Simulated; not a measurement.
What does this script print? It uses the DFT code, driven from Python.

`alas.py`:
```python
"""DFPT phonons of AlAs."""

from pathlib import Path

import dft as az
import numpy as np

FILLING = "Fixed"
XC = "lda"
KGRID = (6, 6, 4)

lattice = az.Lattice.of(
    (4.002394, 0.0, 0.0),
    (-2.001197, 3.466175, 0.0),
    (0.0, 0.0, 6.577805),
)
sites = [
    ("Al", (1 / 3, 2 / 3, 0.000683)),
    ("Al", (2 / 3, 1 / 3, 0.500683)),
    ("As", (1 / 3, 2 / 3, 0.375317)),
    ("As", (2 / 3, 1 / 3, 0.875317)),
]
structure = az.Crystal(lattice=lattice)
for symbol, position in sites:
    structure = structure.atom(symbol, position)

job = (
    structure.calculation()
    .occupations(FILLING)
    .pseudopotentials("paw")
    .functional(XC)
    .kpoints(*KGRID)
    .phonons("dfpt", points=[(0, 0, 0), (0.5, 0.5, 0.5), (0.5, 0, 0.5)])
)
result = job.run(runs_dir="runs")
ph = result.phonons

for q in ph.qpoints:
    thz = np.asarray(q.omega_inv_cm) / 33.35641
    print("q = ({:.2f}, {:.2f}, {:.2f})".format(*q.q_frac), np.round(thz, 2) + 0.0, "THz")
```

```console
$ python alas.py
DeckWarning: basis.ecutwfc = 420 eV, auto-derived from the records' recommended cutoffs: set by Al (normal level)
q = (0.00, 0.00, 0.00) [ 0.    0.    0.    2.11  2.11  6.18 10.06 10.06 10.31 10.44 10.44 10.6 ] THz
q = (0.50, 0.50, 0.50) [ 2.68  2.68  2.76  2.76  6.08  6.08  9.61  9.61  9.75  9.75 11.15 11.15] THz
q = (0.50, 0.00, 0.50) [ 2.68  2.68  2.76  2.76  6.08  6.08  9.61  9.61  9.75  9.75 11.15 11.15] THz
```
(Warnings from the package without file and line.)

Reading the output:
- The cell isn't relaxed first, so the values belong to this volume.
- No non-analytic term is added, so at the zone centre the longitudinal optical modes of a polar crystal aren't split off.
- The structure comes from a database of computed cells and needn't be a stable or known phase.
- The structure is taken as given; imaginary modes can come from an unrelaxed or unstable start.
- Run time: 100 s on 1 thread of Intel(R) Xeon(R) Processor @ 2.30GHz, on a shared host, peak memory 0.86 GiB.
